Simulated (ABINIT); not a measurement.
Crystal: BeSe.

```
Se Be
1.0
     0.00000    2.53500    2.53500
     2.53500    0.00000    2.53500
     2.53500    2.53500    0.00000
Se Be
1 1
Direct
  0.75000 0.75000 0.75000
  0.00000 0.00000 0.00000
```

Base run:

```yaml
Program: ABINIT 10.8.3 (patched build)
Functional: PBE
Potentials_or_basis: PseudoDojo NC SR PBE v0.4.1 standard
Cutoff: 1197 eV
k_mesh: 7 × 7 × 7
Occupations: fermi-dirac, width 0.05 eV
Spin: no spin polarisation
```

Its results: band gap on the k mesh 2.67 eV, indirect (least direct gap 4.70 eV); pressure 5.5 GPa.

Task: The run is repeated on the same cell with these changes: functional from PBE to LDA; potentials or basis from PseudoDojo NC SR PBE v0.4.1 standard to PseudoDojo NC SR LDA v0.4.1 standard; cutoff from 1197 eV to 1088 eV. What comes out?

Result: Band gap on the k mesh 2.53 eV, indirect (least direct gap 4.49 eV); pressure 0.3 GPa.

Caveats: an odd mesh through Γ misses points on the zone boundary, where band edges often lie.

Wall times with 2 atoms in the input: LDA single point, 18 s; PBE single point, 26 s. They ran on one thread of Arm Neoverse V2. Launch command: `abinit run.abi > log 2>&1`. The times give a sense of scale, and aren't a controlled comparison. The hosts were shared, so the times are rough.
